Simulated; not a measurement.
The elements of this relaxed crystal are hidden behind letters.

```
lattice vectors (Å)
   6.4027    0.0000    0.0000
   0.0000    6.4027    0.0000
   0.0000    0.0000    6.4027
fractional positions
X 0.5000 0.5000 0.0000
X 0.5000 0.0000 0.5000
X 0.0000 0.5000 0.5000
X 0.0000 0.0000 0.0000
Z 0.0944 0.9056 0.4056
Z 0.9056 0.4056 0.0944
Z 0.4056 0.0944 0.9056
Z 0.5944 0.5944 0.5944
Z 0.9056 0.0944 0.5944
Z 0.0944 0.5944 0.9056
Z 0.5944 0.9056 0.0944
Z 0.4056 0.4056 0.4056
```

These are results of DFT PBE, scalar-relativistic, plane waves, PAW, not measurements. Plane waves to 420 eV, a 4×4×4 mesh through Γ for the 12-atom cell and 0.02 eV Gaussian smearing; no spin polarisation.

```
Space group                               : Pa-3 (No. 205)
Conventional cell                         : a = 6.403 Å
Volume per atom                           : 21.87 Å³
Density                                   : 4.47 g/cm³
Energy over the elements                  : −0.341 eV/atom
Gap on the 4×4×4 mesh of the 12-atom cell : 1.21 eV
```

Energies are uncorrected and count from the elements' standard states at the same level.

Task: X is a d-block element of period 5 and Z is a p-block element of period 3. Which elements are they?

Result: X = Cd, Z = S, so the formula is CdS2, here in the pyrite type. Density times volume gives a mean mass of 4.47 × 21.87/1.6605 = 58.9 u per atom, and this set has 58.8 u. Among the elements that the hints allow, noble gases aside, only these give it. Cd is surrounded by 6 S at 2.73 Å; S is surrounded by 1 S at 2.09 Å and 3 Cd at 2.73 Å.

Kohn–Sham gaps at this level usually fall short of measured ones. Symmetry constrained the relaxation, so the result can be a saddle point.

Wall time of the runs with 12 atoms in the input, where recorded: PBE single point, 18 s; PBE cell relaxation, 2.1 min. They ran on one thread of Intel Xeon at 2.7 GHz. Launch command: `dft run input.yaml --threads 1 --pin off --max-ram 2560MiB --backend cpu --events-out ev --progress --plain --runs-dir out`. Each time covers all that its run computed. The hosts were shared, and the program was a development build.
